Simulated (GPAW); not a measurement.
SmS in GPAW: the effect of fixed moment (muB a cell)

Crystal: SmS.

```
Sm S
1.0
     0.00000    2.94000    2.94000
     2.94000    0.00000    2.94000
     2.94000    2.94000    0.00000
Sm S
1 1
Direct
  0.50000 0.50000 0.50000
  0.00000 0.00000 0.00000
```

Alike in all runs:

- Program: GPAW 26.7.0
- Task: single point
- Functional: PBE
- Potentials or basis: GPAW PAW data sets (gpaw-data 1.2.1)
- Cutoff: 800 eV
- Basis: pw
- k mesh: 8 × 8 × 8
- Occupations: fermi-dirac, width 0.05 eV

| fixed moment (muB a cell) | spin | starting moments | fixed moment | energy over the lowest run (meV/atom) | pressure (GPa) |
| --- | --- | --- | --- | --- | --- |
| 0 | collinear spin, zero start | [0.0, 0.0] μB | 0 μB | 2323.7 | -6.9 |
| 1.25 | collinear spin, ferromagnetic start | [1.25, 0.0] μB | 1.25 μB | 1863.2 | -5.0 |
| 2.5 | collinear spin, ferromagnetic start | [2.5, 0.0] μB | 2.5 μB | 1562.8 | -5.4 |
| 3.75 | collinear spin, ferromagnetic start | [3.75, 0.0] μB | 3.75 μB | 916.5 | -6.1 |
| 5 | collinear spin, ferromagnetic start | [5.0, 0.0] μB | 5 μB | ? | ? |
| 6.25 | collinear spin, ferromagnetic start | [6.25, 0.0] μB | 6.25 μB | 0.0 | -1.1 |

Task: What does the run with fixed moment (muB a cell) 5 give?

Result: Energy over the lowest run 94.7 meV/atom; pressure -3.7 GPa.

Worked out: A parabola through the other rows of the energy over the lowest run, of slope -402 meV/atom per unit of fixed moment (muB a cell) there, gives 501.9 meV/atom, against the run's 94.7. The pressure follows no smooth curve through the other rows.

Caveats: one-centre terms of the f shell are cut off; the magnetic or orbital state may not be the lowest; the total moment is fixed, so each spin has its own Fermi level; the run has no moments, though such compounds are often magnetic (some runs); a magnetic state may lie lower (some runs).

Run times: 6 timed runs behind this (PBE single point; inputs of 2 atoms) took 82 s to 1.9 min of wall time each (median 1.7 min), on one thread of AMD EPYC 7R43 (Zen 3). The hosts were shared with other jobs, which can slow a run.
